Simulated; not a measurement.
The system is TePb.

```
CELL_PARAMETERS angstrom
0.00000 3.23100 3.23100
3.23100 0.00000 3.23100
3.23100 3.23100 0.00000
ATOMIC_POSITIONS crystal
Pb 0.00000 0.00000 0.00000
Te 0.50000 0.50000 0.50000
```

Base run:

- Program: an electronic-structure code
- Functional: r2SCAN
- Potentials or basis: all-electron LAPW, scalar-relativistic
- Cutoff: 179 eV (chosen from the basis error)
- Basis error allowed: 0.001 eV/atom
- k mesh: 7 × 7 × 7
- Occupations: fermi-dirac, width 0.05 eV
- Spin: no spin polarisation

Its results: pressure 1.5 GPa.

Problem. After a change of settings the same cell gave: pressure 3.2 GPa. Which change was it?
A. functional from r2SCAN to PBE; occupations from fermi-dirac, width 0.05 eV to gaussian, width 0.023 eV
B. functional from r2SCAN to LDA
C. functional from r2SCAN to revPBE

Solution. C.

Timing: 9 timed runs behind this (inputs of 2 atoms) took 6.6 to 21 s of wall time each (median 7.4 s), on one thread of Arm Neoverse V1 or Intel Xeon Platinum 8375C (Ice Lake). The hosts were shared, so the times are rough. The program was a development build.
